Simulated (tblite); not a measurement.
**GFN2-xTB (tblite) on Cu3N: a test of settings**

Aim: start from a run with usual settings and see what each changed setting does to the results.

The COD entry's cell or inner coordinates are ideal or old and differ from later refinements, so a difference from it is no clean test against experiment.

Program: tblite 0.8.0. Level of theory: GFN2-xTB (tblite), atoms fixed, no spin polarisation. These are calculated values, not measurements.

## Step 1: The structure to begin with

Symmetry: Pm-3m, No. 221, cubic system. The conventional cell has a = 3.789 Å, b = 3.789 Å, c = 3.789 Å, α = 90.00°, β = 90.00°, γ = 90.00°. Around Cu (site symmetry 4/mmm) lie 2 N at 1.89 Å. N (site symmetry m-3m) is surrounded by 6 Cu at 1.89 Å.

Coordinates:

```cif
data_structure
_symmetry_space_group_name_H-M 'Pm-3m'
_symmetry_Int_Tables_number 221
_cell_length_a 3.7894
_cell_length_b 3.7894
_cell_length_c 3.7894
_cell_angle_alpha 90.000
_cell_angle_beta 90.000
_cell_angle_gamma 90.000
_cell_volume 54.41
loop_
_atom_site_label
_atom_site_type_symbol
_atom_site_symmetry_multiplicity
_atom_site_Wyckoff_symbol
_atom_site_fract_x
_atom_site_fract_y
_atom_site_fract_z
_atom_site_occupancy
Cu1 Cu 3 d 0.50000 0.00000 0.00000 1
N1 N 1 a 0.00000 0.00000 0.00000 1
```

## Step 2: The reference run

Contents of run.py:

```python
import json
from ase import Atoms
from ase.build import make_supercell
from ase.units import Bohr, GPa, Hartree
from tblite.interface import Calculator

atoms = Atoms(['Cu', 'Cu', 'Cu', 'N'],
              cell=[[3.78937007, 0.0, 0.0], [0.0, 3.78937007, 0.0], [0.0, 0.0, 3.78937007]],
              scaled_positions=[[0.5, 0.0, 0.0], [0.0, 0.5, 0.0], [0.0, 0.0, 0.5], [0.0, 0.0, 0.0]],
              pbc=True)
cluster = make_supercell(atoms, [[3, 0, 0], [0, 3, 0], [0, 0, 3]])
calc = Calculator('GFN2-xTB', cluster.numbers, cluster.positions / Bohr, lattice=cluster.cell[:] / Bohr, periodic=cluster.pbc)
calc.set('temperature', 0.02 / Hartree)
calc.set('max-iter', 150)
res = calc.singlepoint()
levels = res.get('orbital-energies') * Hartree
nv = round(res.get('orbital-occupations').sum() / 2)
cells = len(cluster) // len(atoms)
out = {'energy_per_cell': res.get('energy') * Hartree / cells, 'homo': levels[nv - 1], 'lumo': levels[nv],
       'stress': (-res.get('virial') * Hartree / cluster.get_volume() / GPa).tolist(), 'charges': res.get('charges')[:len(atoms)].tolist(), 'electrons': 2 * nv / cells}
json.dump(out, open('results.json', 'w'))
for key, value in out.items():
    print(key, value)
```

Started as:

```sh
$ python run.py
```

Output:

```text
------------------------------------------------------------
  cycle        total energy    energy error   density error
------------------------------------------------------------
      1     -392.0927018884  -3.9285117E+02   4.1979521E-01
      2     -395.6761456686  -3.5834438E+00   1.1569613E-01
      3     -396.8044401468  -1.1282945E+00   1.5459813E-01
      4     -398.6789293819  -1.8744892E+00   1.6348601E-02
      5     -398.7151450668  -3.6215685E-02   9.8491410E-03
      6     -398.7147839414   3.6112532E-04   5.6618447E-03
      7     -398.7198237956  -5.0398541E-03   5.8353217E-04
      8     -398.7198803480  -5.6552455E-05   2.8290866E-05
      9     -398.7198804423  -9.4273446E-08   1.3965901E-05
------------------------------------------------------------

 total:                                  11.213 sec
energy_per_cell -401.8415030483304
homo -8.921743408713972
lumo -6.413947976637482
stress [[-14.168534233784545, -3.791725390846735e-07, -3.791725920408803e-07], [-3.791725391546327e-07, -14.168534233784081, -3.79172561390397e-07], [-3.791725920654814e-07, -3.7917256144003997e-07, -14.168534233784266]]
charges [0.1963100344751895, 0.19631003447517612, 0.1963100344751867, -0.5889322875710499]
electrons 38.0
```

Wall time 12 s (1 thread of Arm Neoverse V1, shared host); peak memory 0.19 GiB.

Gap 2.51 eV; pressure -14.2 GPa. The 108 atoms of the cluster fold only a few k-points onto the zone centre, so gap and energy may not be converged in the cluster's size.

## Step 3: Change: accuracy = 0.01

Edit run.py of step 2 so:

```diff
@@ -14,2 +14,3 @@
 calc.set('max-iter', 150)
+calc.set('accuracy', 0.01)
 res = calc.singlepoint()
```

Started as:

```sh
$ python run.py
```

Output:

```text
------------------------------------------------------------
  cycle        total energy    energy error   density error
------------------------------------------------------------
      1     -392.0927018884  -3.9285117E+02   4.1979521E-01
      2     -395.6761456686  -3.5834438E+00   1.1569613E-01
      3     -396.8044401468  -1.1282945E+00   1.5459813E-01
      4     -398.6789293819  -1.8744892E+00   1.6348601E-02
      5     -398.7151450668  -3.6215685E-02   9.8491410E-03
      6     -398.7147839414   3.6112532E-04   5.6618447E-03
      7     -398.7198237956  -5.0398541E-03   5.8353217E-04
      8     -398.7198803480  -5.6552455E-05   2.8290866E-05
      9     -398.7198804423  -9.4273446E-08   1.3965901E-05
     10     -398.7198804697  -2.7404610E-08   4.2900301E-06
     11     -398.7198804725  -2.7496299E-09   2.0075585E-07
     12     -398.7198804724   2.2396307E-11   3.6513809E-07
     13     -398.7198804725  -2.6261660E-11   3.6811984E-08
------------------------------------------------------------

 total:                                  12.243 sec
energy_per_cell -401.8415030787244
homo -8.921763753252346
lumo -6.413936753449877
stress [[-14.168011017617898, -3.7892307706407476e-07, -3.789230988040934e-07], [-3.789230769910198e-07, -14.168011017617685, -3.789231272321363e-07], [-3.7892309874664125e-07, -3.7892312720551547e-07, -14.168011017617888]]
charges [0.19628712352959865, 0.19628712352960015, 0.19628712352958314, -0.588856450112289]
electrons 38.0
```

Run time: 13 s. Hardware: 1 thread of Arm Neoverse V1, shared host; peak memory 0.19 GiB.

Against the reference run the gap moves by 0.00 eV and the energy by 0.0 meV/atom.

## Step 4: Change: accuracy = 10.0

Edit run.py of step 3 so:

```diff
@@ -14,3 +14,3 @@
 calc.set('max-iter', 150)
-calc.set('accuracy', 0.01)
+calc.set('accuracy', 10.0)
 res = calc.singlepoint()
```

Started as:

```sh
$ python run.py
```

Output:

```text
------------------------------------------------------------
  cycle        total energy    energy error   density error
------------------------------------------------------------
      1     -392.0926956937  -3.9285116E+02   4.1979502E-01
      2     -395.6761402168  -3.5834445E+00   1.1569609E-01
      3     -396.8044381863  -1.1282980E+00   1.5459802E-01
      4     -398.6789256630  -1.8744875E+00   1.6348591E-02
      5     -398.7151413977  -3.6215735E-02   9.8491169E-03
      6     -398.7147802532   3.6114451E-04   5.6618384E-03
      7     -398.7198200998  -5.0398466E-03   5.8353138E-04
      8     -398.7198766521  -5.6552295E-05   2.8290547E-05
      9     -398.7198767464  -9.4270774E-08   1.3965815E-05
------------------------------------------------------------

 total:                                  10.188 sec
energy_per_cell -401.8414993234798
homo -8.921743575049987
lumo -6.41394700053408
stress [[-14.168406822814031, -3.791728227557815e-07, -3.791728847032137e-07], [-3.791728228548674e-07, -14.168406822814141, -3.7917286078831824e-07], [-3.7917288470351714e-07, -3.7917286072647096e-07, -14.16840682281429]]
charges [0.1963100047992223, 0.19631000479920174, 0.19631000479925637, -0.5889321984878084]
electrons 38.0
```

Wall time 11 s (1 thread of Arm Neoverse V1, shared host); peak memory 0.19 GiB.

Against the reference run the gap moves by 0.00 eV and the energy by 0.0 meV/atom.

## Step 5: Change: mixer-damping = 0.7

Edit run.py of step 4 so:

```diff
@@ -14,3 +14,3 @@
 calc.set('max-iter', 150)
-calc.set('accuracy', 10.0)
+calc.set('mixer-damping', 0.7)
 res = calc.singlepoint()
```

Started as:

```sh
$ python run.py
```

Output:

```text
------------------------------------------------------------
  cycle        total energy    energy error   density error
------------------------------------------------------------
      1     -392.0927018884  -3.9285117E+02   4.1979521E-01
      2     -362.6447038926   2.9447998E+01   3.7942730E-01
      3     -381.9629196883  -1.9318216E+01   3.1023207E-01
      4     -398.6018143631  -1.6638895E+01   3.5962289E-02
      5     -398.5866445262   1.5169837E-02   2.6455639E-02
      6     -398.7054213060  -1.1877678E-01   8.4527888E-03
      7     -398.7190085917  -1.3587286E-02   2.2151715E-03
      8     -398.7198748009  -8.6620922E-04   1.7786953E-04
      9     -398.7198789368  -4.1358946E-06   9.1548023E-05
     10     -398.7198803607  -1.4239205E-06   2.3684956E-05
     11     -398.7198804711  -1.1039924E-07   2.6328220E-06
------------------------------------------------------------

 total:                                  11.910 sec
energy_per_cell -401.8415030773871
homo -8.921756269648885
lumo -6.4139340803984695
stress [[-14.16811425481959, -3.789771963999567e-07, -3.7897725604826136e-07], [-3.7897719637483973e-07, -14.16811425481923, -3.789771610626885e-07], [-3.789772560363328e-07, -3.7897716106471125e-07, -14.168114254819086]]
charges [0.19629150450831762, 0.19629150450832802, 0.19629150450834681, -0.5888692169981797]
electrons 38.0
```

Wall time 13 s (1 thread of Arm Neoverse V1, shared host); peak memory 0.19 GiB.

Against the reference run the gap moves by 0.00 eV and the energy by 0.0 meV/atom.

## Step 6: Change: accuracy = 1000.0

Edit run.py of step 5 so:

```diff
@@ -14,3 +14,3 @@
 calc.set('max-iter', 150)
-calc.set('mixer-damping', 0.7)
+calc.set('accuracy', 1000.0)
 res = calc.singlepoint()
```

Started as:

```sh
$ python run.py
```

Output:

```text
------------------------------------------------------------
  cycle        total energy    energy error   density error
------------------------------------------------------------
      1     -392.0716881642  -3.9283016E+02   4.1971443E-01
      2     -395.6591596930  -3.5874715E+00   1.1579210E-01
      3     -396.7962597722  -1.1371001E+00   1.5445679E-01
      4     -398.6728410114  -1.8765812E+00   1.6295351E-02
      5     -398.7092032028  -3.6362191E-02   9.7222827E-03
      6     -398.7087454259   4.5777691E-04   5.6275945E-03
------------------------------------------------------------

 total:                                   8.699 sec
energy_per_cell -401.83028085466395
homo -8.9299802875761
lumo -6.3833702671626265
stress [[-13.743724347588293, -2.8454013781094416e-07, -2.845402495790675e-07], [-2.8454013772325623e-07, -13.74372434758786, -2.8454017848987403e-07], [-2.8454024955828803e-07, -2.845401785496511e-07, -13.743724347588326]]
charges [0.1871001858340684, 0.18710018583406007, 0.18710018583407342, -0.5612890335787679]
electrons 38.0
```

It took 9.4 s on 1 thread of Arm Neoverse V1, shared host; peak memory 0.19 GiB.

Against the reference run the gap moves by +0.04 eV and the energy by +2.8 meV/atom.

## Step 7: Change: cluster = 1x1x1

Edit run.py of step 6 so:

```diff
@@ -10,3 +10,3 @@
               pbc=True)
-cluster = make_supercell(atoms, [[3, 0, 0], [0, 3, 0], [0, 0, 3]])
+cluster = make_supercell(atoms, [[1, 0, 0], [0, 1, 0], [0, 0, 1]])
 calc = Calculator('GFN2-xTB', cluster.numbers, cluster.positions / Bohr, lattice=cluster.cell[:] / Bohr, periodic=cluster.pbc)
@@ -14,3 +14,2 @@
 calc.set('max-iter', 150)
-calc.set('accuracy', 1000.0)
 res = calc.singlepoint()
```

Started as:

```sh
$ python run.py
```

Output:

```text
------------------------------------------------------------
  cycle        total energy    energy error   density error
------------------------------------------------------------
      1     -14.68340809501  -1.4711499E+01   4.5090586E-01
      2     -14.93789604017  -2.5448795E-01   2.1298432E-01
      3     -14.97153198000  -3.3635940E-02   1.1421079E-01
      4     -14.95676661783   1.4765362E-02   1.3768874E-01
      5     -14.97283579368  -1.6069176E-02   2.9358658E-02
      6     -14.97717300154  -4.3372079E-03   7.1848333E-03
      7     -14.97727326389  -1.0026235E-04   3.0951674E-03
      8     -14.97731401223  -4.0748347E-05   1.9521521E-04
      9     -14.97731424417  -2.3193085E-07   1.1643995E-05
------------------------------------------------------------

 total:                                   0.436 sec
energy_per_cell -407.55347950623263
homo -9.372432272093523
lumo -5.478800257247648
stress [[-31.72895666014086, -1.4815710054967606e-07, -1.4815708084885539e-07], [-1.481571000658902e-07, -31.728956660141012, -1.4815703186512668e-07], [-1.4815708101015465e-07, -1.4815703156973392e-07, -31.728956660141098]]
charges [0.19542511371881643, 0.1954251137188086, 0.19542511371880683, -0.5862753411564592]
electrons 38.0
```

Wall time 1.1 s (1 thread of Arm Neoverse V1, shared host); peak memory 0.091 GiB.

Against the reference run the gap moves by +1.39 eV and the energy by -1428.0 meV/atom. One cell at the zone centre alone can't describe the crystal.

## Step 8: Results

| change | ends | gap (eV) | energy (meV/atom) | pressure (GPa) | time |
| --- | --- | --- | --- | --- | --- |
| none | converged | 2.51 | 0 | -14.2 | 12 s |
| accuracy = 0.01 | converged | 0.00 | 0.0 | 0.0 | 13 s |
| accuracy = 10.0 | converged | 0.00 | 0.0 | 0.0 | 11 s |
| mixer-damping = 0.7 | converged | 0.00 | 0.0 | 0.0 | 13 s |
| accuracy = 1000.0 | converged | +0.04 | +2.8 | +0.4 | 9.4 s |
| cluster = 1x1x1 | converged | +1.39 | -1428.0 | -17.6 | 1.1 s |

The first row holds values, the others changes from it. Keys are the program's: temperature in eV (tblite) or K (CP2K), cutoffs in Ry, CUTOFP in Å. Among the numerical settings, cluster = 1x1x1 moves the energy most (-1428.0 meV/atom). The changed runs test settings; they are no properties of the crystal.
